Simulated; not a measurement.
VRe: strain energy, fitted

VRe, Cmmm, a = 3.041 Å, b = 4.379 Å, c = 4.247 Å. The structure is a Materials Project entry; whether it is the stable form wasn't checked. The program: PBE, PAW, 420 eV, Γ-centred 14×10×10 mesh on 4 atoms, Gaussian smearing 0.10 eV; no spin polarisation. Series: equal strain along all axes, cell held, atoms fixed by symmetry; x is the strain in per cent. y is the free energy over the unstrained cell, V0 = 14.141 Å³/atom.

| x (%) | y (meV/atom) |
| --- | --- |
| -6.0 | ? |
| -4.0 | 206.75 |
| -2.0 | 48.64 |
| 0.0 | 0.00 |
| 2.0 | 41.67 |
| 4.0 | 157.15 |
| 6.0 | 332.16 |

Question: Fit y = c2 x² + c3 x³ to the other rows, turn c2 into a modulus, and predict the missing energy.

Answer: Least squares on the rows shown. y = 11.417 x² − 0.36858 x³. In eV per unit strain² c2 is 114.2; the stiffness is B for this strain (E = 9/2 B V0 ε², shape held): 2 × 114.2 × 160.2 / (9 × 14.141) = 287 GPa. At x = -6.0 the fit asked for gives 490.63 meV/atom. The run gave 496.55 meV/atom, so the fit is 5.92 meV/atom too low, 1.2 % of the span of the series, against an rms of 1.06 meV/atom on the fitted rows. The row lies outside the fitted range. With a term in x⁴ added, a fit to the same known rows predicts 499.73 meV/atom, a smaller miss on the other side.

Spin–orbit coupling is left out, which can shift energies with elements as heavy as these.

Time and hardware: 7 of the runs behind this (PBE single point; inputs of 4 atoms) took 32 to 47 s of wall time each (median 41 s), on one thread (processor not recorded). Launch command of the longest: `dft run input.yaml --threads 1 --pin off --max-ram 1331MiB --backend cpu --events-out ev --progress --plain --runs-dir out`. The program was a development build.
